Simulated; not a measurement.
# Equilibrium volume of ScPt by functional

```cif
data_structure
_symmetry_space_group_name_H-M 'Pm-3m'
_symmetry_Int_Tables_number 221
_cell_length_a 3.2894
_cell_length_b 3.2894
_cell_length_c 3.2894
_cell_angle_alpha 90.000
_cell_angle_beta 90.000
_cell_angle_gamma 90.000
_cell_volume 35.59
loop_
_atom_site_label
_atom_site_type_symbol
_atom_site_symmetry_multiplicity
_atom_site_Wyckoff_symbol
_atom_site_fract_x
_atom_site_fract_y
_atom_site_fract_z
_atom_site_occupancy
Sc1 Sc 1 b 0.50000 0.50000 0.50000 1
Pt1 Pt 1 a 0.00000 0.00000 0.00000 1
```

The runs use the primitive cell with vectors (3.289, 0.000, 0.000), (0.000, 3.289, 0.000), (0.000, 0.000, 3.289) Å, to which the k mesh refers.

The cell is the one relaxed in the Materials Project (mp-892), not relaxed further here; entries there can be hypothetical.

Spin polarisation is left out, and whether a magnetic state lies lower isn't shown here.

Spin–orbit coupling is left out, though it moves levels of the heavy atoms by tenths of an eV or more.

All-electron LAPW, scalar-relativistic.

Settings: a Γ-centred 12×12×12 k mesh, Fermi–Dirac smearing of 0.08 eV, basis error target 1 meV/atom, no spin polarisation.

With PBE, a Birch–Murnaghan fit over five volumes gives V0 = 18.04 Å³/atom, B0 = 136.9 GPa and B0′ = 4.37. At the listed cell (17.80 Å³/atom) the functionals give these pressures:

```json
{"functional": "PBE", "P (GPa)": "1.95"}
{"functional": "LDA", "P (GPa)": "-7.82"}
{"functional": "PBEsol", "P (GPa)": "-3.71"}
{"functional": "r²SCAN", "P (GPa)": "-0.54"}
```

Problem. Taking the stiffness at this cell, B = B0 + B0′P = 145.4 GPa, to hold for all functionals, estimate each one's zero-pressure volume for this shape.

Solution. Murnaghan's form from the cell, V0 = V (1 − B0′P/B)^(−1/B0′), gives LDA 16.96, PBEsol 17.37, r²SCAN 17.73 Å³/atom, against 18.04 for PBE; in length, LDA -2.0 %, PBEsol -1.3 %, r²SCAN -0.6 % from PBE. Each functional's own stiffness differs, by 20 to 30 % at times, and the shifts of volume are uncertain by as much.

Problem. A second LDA run at V/V(cell) = 1.04 gives -12.36 GPa. Use both LDA points to improve its estimate.

Solution. The mean modulus over that step is −ΔP/Δln V = 116 GPa. A Murnaghan curve with the same B0′ through both points has B0 = 160 GPa and V0 = 16.85 Å³/atom, which replaces the first estimate of 16.96.

Run times: 9 timed runs behind this (inputs of 2 atoms) took 17 to 38 s of wall time each (median 23 s), on one thread of Intel Xeon 6975P-C (Granite Rapids), where recorded. Launch command: `dft run input.yaml --threads 1 --pin off --max-ram 2048MiB --backend cpu --events-out ev --progress --plain --runs-dir out`. Some hosts were shared with other jobs. The program was a development build.
